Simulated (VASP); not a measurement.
Input of a VASP 6.6.1 run:

Contents of POSCAR:

```
NbRu
1.0
    3.1267750358      0.0000000000      0.0000000000
    0.0000000000      3.1267750358      0.0000000000
    0.0000000000      0.0000000000      3.1267750358
Nb Ru
1 1
Direct
    0.0000000000      0.0000000000      0.0000000000
    0.5000000000      0.5000000000      0.5000000000
```

Contents of INCAR.step1:

```
ALGO     = Normal         # electronic algorithm
EDIFF    = 1E-4           # SCF threshold, eV
ENCUT    = 520            # plane-wave cutoff, eV
GGA      = PE             # functional
ISMEAR   = 0              # smearing method
LASPH    = True           # aspherical terms in the spheres
LCHARG   = False          # write CHGCAR
LREAL    = False          # projectors in reciprocal space
LWAVE    = True           # write WAVECAR
NBANDS   = 20             # bands
NELM     = 100            # most SCF steps
PREC     = Accurate       # precision mode
SIGMA    = 0.1            # smearing width, eV
```

File INCAR.step2:

```
ALGO     = Normal         # electronic algorithm
EDIFF    = 1E-7           # SCF threshold, eV
ENCUT    = 520            # plane-wave cutoff, eV
ISIF     = 2              # what is computed and relaxed
ISMEAR   = 0              # smearing method
ISTART   = 1            
LASPH    = True           # aspherical terms in the spheres
LCHARG   = True           # write CHGCAR
LELF     = True           # ELF
LMIXTAU  = True         
LREAL    = False          # projectors in reciprocal space
LVHAR    = True         
LWAVE    = False          # write WAVECAR
METAGGA  = R2SCAN         # meta-GGA
NBANDS   = 20             # bands
NELM     = 100            # most SCF steps
PREC     = Accurate       # precision mode
SIGMA    = 0.1            # smearing width, eV
```

File KPOINTS:

```
k-points
0
Gamma
  14 14 14
```

Potentials or basis: VASP PAW PBE potentials, release 64 (Nb_sv, Ru_pv).

Launch:

```console
$ cat potpaw_PBE.64/Nb_sv/POTCAR potpaw_PBE.64/Ru_pv/POTCAR > POTCAR
$ cp INCAR.step1 INCAR
$ mpirun -np 1 vasp_std > vasp.out
$ cp INCAR.step2 INCAR
$ mpirun -np 1 vasp_std > vasp.out
```

Q: What does it give for the band gap on the k mesh?

A: None (metal or under the smearing width).

Q: What does it give for the pressure?

A: 8.5 GPa.

Caveat: the PAW data sets were made with another functional, which shifts forces and pressure a little.

The r2SCAN single point behind this (2 atoms in its input) took 81 s (wall time) on one MPI rank of Intel Xeon 6975P-C (Granite Rapids). The host was shared, so the time is rough.
